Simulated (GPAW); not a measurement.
The system is ScF3.

```
CELL_PARAMETERS angstrom
4.01245 0.00000 0.00000
0.00000 4.01245 0.00000
0.00000 0.00000 4.01245
ATOMIC_POSITIONS crystal
Sc 0.00000 0.00000 0.00000
F 0.00000 0.00000 0.50000
F 0.00000 0.50000 0.00000
F 0.50000 0.00000 0.00000
```

Program: GPAW 26.7.0. Alike in all runs: task band structure; no spin polarisation; cell as given; k mesh 6 × 6 × 6; cutoff (eV) 800; smearing fermi-dirac 0.05 eV.

Order these runs on this cell by their pressure, lowest first.
A. level TASK; potentials or basis GPAW PAW data sets (gpaw-data 1.2.1), pw; band points 60
B. level RPBE; potentials or basis the program's PAW data sets (release 1.2.1) made for this functional, pw; band points 100
C. level BLYP; potentials or basis PAW data sets generated in the run's folder for this functional, pw; band points 100; eigensolver davidson
D. level rSCAN; potentials or basis GPAW PAW data sets (gpaw-data 1.2.1), pw; band points 100

D (-0.9 GPa), C (2.8 GPa), B (5.5 GPa), A (9.9 GPa).

Caveats: the PAW data sets were made with another functional, which shifts forces and pressure a little (some runs).

Runs at the PBE level aren't shown here.

Wall time of the runs with 4 atoms in the input: BLYP band structure, 94 s; RPBE band structure, 96 s; TASK band structure, 2.1 min; rSCAN band structure, 2.9 min. They ran on one thread of AMD EPYC 9R14 (Zen 4) or AMD EPYC 9R45 (Zen 5). Each time covers all that its run computed. The hosts were shared with other jobs, which can slow a run.
